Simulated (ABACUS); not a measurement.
Crystal: GaSb.

```
Sb Ga
1.0
     0.00000    3.05900    3.05900
     3.05900    0.00000    3.05900
     3.05900    3.05900    0.00000
Sb Ga
1 1
Direct
  0.75000 0.75000 0.75000
  0.00000 0.00000 0.00000
```

```yaml
Program: ABACUS 3.10.1
Task: single point
Functional: PBE
Potentials_or_basis: PseudoDojo NC SR 0.4.1 PBE standard
Cutoff: 1361 eV
Density_cutoff: 5442 eV
Basis: DZP LCAO (the cutoffs set its grid)
k_mesh: 8 × 8 × 8
Occupations: fermi-dirac, width 0.05 eV
Spin: no spin polarisation
```

On this cell: pressure 3.4 GPa; largest force zero by symmetry; band gap on the k mesh 0.16 eV, direct.

The same run follows on a disturbed copy (atoms moved at random, drawn with an rms of 0.05 Å):

```
Sb Ga
1.0
     0.00000    3.05900    3.05900
     3.05900    0.00000    3.05900
     3.05900    3.05900    0.00000
Sb Ga
1 1
Direct
  0.74950 0.74169 0.75242
  0.99713 0.00999 0.00122
```

Task: What does the disturbed cell give?

Result: The energy moves by +12.2 meV/atom; pressure 3.6 GPa; largest force 0.687 eV/Å; band gap on the k mesh 0.05 eV, direct.

Forces on the atoms (eV/Å):
```
Sb   0.487 -0.165  0.456
Ga  -0.487  0.165 -0.456
```

Stress tensor (GPa, compression positive):
```
 3.54 -1.27  0.43
-1.27  3.62 -1.36
 0.43 -1.36  3.55
```

Caveats: the atomic orbitals were generated for these runs and aren't a published set; spin-orbit coupling is left out, which moves the levels of the heavy elements; the basis of atomic orbitals isn't converged, which shifts pressures, moduli and gaps.

A k mesh can miss the band edges.

Cost: of two timed runs behind this (PBE single point; inputs of 2 atoms), the shorter needed 7 s of wall time and the longer 9.6 s, on 4 MPI ranks of Intel Xeon at 2.8 GHz (Skylake/Cascade Lake). Launch command: `OMP_NUM_THREADS=1 mpirun -np 4 abacus > log`. The hosts were shared with other jobs, which can slow a run.
